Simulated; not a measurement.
GaF3: moving Ga off its site

GaF3, R-3c, a = 5.012 Å, c = 12.990 Å (as given, not relaxed at this level: 2.4 GPa, forces to 0.12 eV/Å). The structure is a COD entry; whether it is the stable form wasn't checked. The program: PBEsol, PAW, 420 eV, Γ-centred 6×6×6 mesh on 8 atoms, Gaussian smearing 0.05 eV; no spin polarisation.

```xyz
8
Lattice="2.5060 1.4468 4.3300 -2.5060 1.4468 4.3300 0.0000 -2.8937 4.3300" Properties=species:S:1:pos:R:3 pbc="T T T"
Ga    0.0000    0.0000    6.4950
Ga    0.0000    0.0000    0.0000
F     0.9835   -1.1902    7.5775
F     0.5390    1.4468    7.5775
F    -1.5225   -0.2566    7.5775
F    -0.9835    1.1902    5.4125
F    -0.5390   -1.4468    5.4125
F     1.5225    0.2566    5.4125
```

Atom 1 (Ga) moves by x along the unit vector (0.522, -0.631, 0.574), with its periodic images; all else is held. y is the free energy of the cell over the start, F the force along the path summed over the moved atoms. Symmetry makes y even in x.

| x (Å) | y (meV) | F (eV/Å) |
| --- | --- | --- |
| -0.1000 | ? | ? |
| -0.0500 | 25.2 | 1.02 |
| 0.0000 | 0.0 | 0.00 |
| 0.0250 | 6.3 | -0.50 |
| 0.0750 | 57.3 | -1.55 |
| 0.0875 | 78.5 | -1.83 |

Question: Fit y = c2 x² + c4 x⁴ to the energies of the other rows, give the force constant, and predict energy and force of the missing row.

Answer: Least squares on the rows shown. y = 10000 x² + 32610 x⁴. The force constant is 2 c2 = 20.0 eV/Å², for the cell as given, at 2.4 GPa (for all images moving together, not for a lone atom). The force −dy/dx at the missing row is 2.13 eV/Å (computed 2.12). At x = -0.1000 the fit asked for gives 103.3 meV. The run gave 103.2 meV, so the fit is 0.1 meV too high, a small miss on the scale of the series.

Cost: 6 of the runs behind this (PBEsol single point; inputs of 8 atoms) took 10 to 55 s of wall time each (median 39 s), on 2 threads (processor not recorded). Launch command: `dft run input.yaml --threads 2 --pin off --max-ram 2560MiB --backend cpu --events-out ev --progress --plain --runs-dir out`. The program was a development build.
